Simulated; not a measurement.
Input and command of a plane-wave DFT calculation:

```yaml
crystal:
  lattice:
    - [-2.2489367689, -2.2489367689, 0.0]
    - [2.2489367689, -2.2489367689, 0.0]
    - [0.0, 0.0, 9.4957470756]
  atoms:
    - { symbol: Ga, position: [0.5, 0.5, 0.1776271591] }
    - { symbol: Ga, position: [0.0, 0.0, 0.4144633713] }
    - { symbol: Ga, position: [0.5, 0.5, 0.6512995834] }
    - { symbol: Ga, position: [0.0, 0.0, 0.8881357956] }
    - { symbol: "N", position: [0.5, 0.0, 0.2960452652] }
    - { symbol: "N", position: [0.0, 0.5, 0.5328814773] }
    - { symbol: "N", position: [0.5, 0.0, 0.7697176895] }
    - { symbol: "N", position: [0.0, 0.5, 0.059209053] }
basis:
  ecutwfc: 500
kpoints:
  mp_grid: { grid: [8, 8, 3] }
hamiltonian:
  xc: r2scan
scf:
  occupations: { method: gaussian, width: 0.05 }
output:
  forces: true
  stress: true
  eigenvalues: true
```

```bash
dft run input.yaml --threads 2 --pin off --max-ram 5120MiB --backend cpu --events-out ev --progress --plain --runs-dir out
```

Processor: Intel(R) Xeon(R) Processor @ 2.50GHz (Skylake/Cascade Lake), 2 threads, on a host shared with other jobs.

Question: How long does it run, and how much memory does it take?

Answer: About 38 s on 2 threads of Intel(R) Xeon(R) Processor @ 2.50GHz (Skylake/Cascade Lake) (shared host), peak memory 0.61 GiB. It solves 44 bands at 50 k points (the mesh reduced by symmetry) with about 2423 plane waves, in 8 SCF iterations.
